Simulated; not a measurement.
Crystal: CuO (Tenorite).

```
CELL_PARAMETERS angstrom
2.34185 -1.71130 0.00000
2.34185 1.71130 0.00000
-0.85003 0.00000 5.05787
ATOMIC_POSITIONS crystal
Cu 0.50000 0.00000 0.50000
Cu 0.00000 0.50000 0.00000
O 0.41840 0.58160 0.75000
O 0.58160 0.41840 0.25000
```

Base run:

* Program: an electronic-structure code
* Functional: PBEsol
* Potentials or basis: built-in PAW
* Cutoff: 420 eV (not typed: the program's choice for these potentials)
* k mesh: 10 × 10 × 5
* Occupations: fermi-dirac, width 0.05 eV
* Spin: no spin polarisation

Its results: band gap on the k mesh none (metal or under the smearing width); pressure -2.7 GPa; largest force 0.362 eV/Å.

The run is repeated on the same cell with these changes: hubbard terms from none to Cu d U = 8 eV; hubbard projectors from none to ortho-atomic (the default). What comes out?

Band gap on the k mesh none (metal or under the smearing width); pressure 1.8 GPa; largest force 0.160 eV/Å.

Caveats: the run has no spin polarisation; the PAW data sets come from PBE, with cores solved anew for the run's functional, which leaves a small shift of forces and pressure; semilocal functionals often make such compounds metallic where correlation or magnetic order opens a gap, which also shifts bond lengths (some runs); U without spin polarisation on a metal has little footing (some runs).

Wall times with 4 atoms in the input: PBEsol band structure, 4.7 s; PBEsol+U band structure, 5.9 s. They ran on 2 threads of Intel Xeon 6975P-C (Granite Rapids). Launch command: `dft run input.yaml --threads 2 --pin off --max-ram 5632MiB --backend cpu --events-out ev --progress --plain --runs-dir out`. This isn't a like-for-like benchmark. The hosts were shared, and the program was a development build.
